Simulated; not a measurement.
Write the native input for the program that does the following.

| Item | Value |
| --- | --- |
| Task | band structure |
| Functional | LDA |
| Potentials or basis | built-in PAW |
| Cutoff | 420 eV (not typed: the program's choice for these potentials) |
| k mesh | 7 × 7 × 5 |
| Occupations | fermi-dirac, width 0.05 eV |
| Spin | non-collinear spin, ferromagnetic start, spin-orbit coupling |
| Starting moments | [[0.0, 0.0, 0.0], [4.0, 0.0, 0.0]] μB |
| Path | [["G", "X", "M", "G", "Z", "R", "A", "Z"], ["X", "R"], ["M", "A"]] |
| Points for each segment of the path | 14 |

Crystal: MnPt.

```xyz
2
Lattice="2.8300 0.0000 0.0000 0.0000 2.8300 0.0000 0.0000 0.0000 3.6600" Properties=species:S:1:pos:R:3 pbc="T T T"
Pt    1.4150    1.4150    1.8300
Mn    0.0000    0.0000    0.0000
```

These files were run (other wordings do the same):

input.yaml

```yaml
crystal:
  lattice:
    - [2.83, 0.0, 0.0]
    - [0.0, 2.83, 0.0]
    - [0.0, 0.0, 3.66]
  atoms:
    - { symbol: Pt, position: [0.5, 0.5, 0.5] }
    - { symbol: Mn, position: [0.0, 0.0, 0.0], spin: 4.0, spin_axis: [4.0, 0.0, 0.0] }
hamiltonian:
  xc: lda
  pseudopotentials: { kind: paw_fr }
magnetization:
  noncollinear: true
  spin_orbit: true
kpoints:
  mp_grid: { grid: [7, 7, 5] }
  band_path:
    path:
      - [[0.0, 0.0, 0.0], [0.0, 0.5, 0.0], [0.5, 0.5, 0.0], [0.0, 0.0, 0.0], [0.0, 0.0, 0.5], [0.0, 0.5, 0.5], [0.5, 0.5, 0.5], [0.0, 0.0, 0.5]]
      - [[0.0, 0.5, 0.0], [0.0, 0.5, 0.5]]
      - [[0.5, 0.5, 0.0], [0.5, 0.5, 0.5]]
    npoints: 14
scf:
  occupations: { method: fermi_dirac, width: 0.05 }
  n_extra_bands: 6
output:
  forces: true
  stress: true
  eigenvalues: true
  fatbands: true
```

Potentials or basis: built-in PAW.

Launch:

```sh
$ dft run input.yaml --threads 2 --pin off --max-ram 5632MiB --backend cpu --events-out ev --progress --plain --runs-dir out
```

It gave:

The pressure is -12.1 GPa, the band gap on the k mesh is none (metal or under the smearing width) and the net moment is 3.97 μB per cell. The absolute moment is 4.02 μB per cell.

Caveat: the PAW data sets come from PBE, with cores solved anew for the run's functional, which leaves a small shift of forces and pressure; the thresholds are loose for stress.

Wall time 20 s on 2 threads of Arm Neoverse V2, on a shared host, peak memory 0.49 GiB.
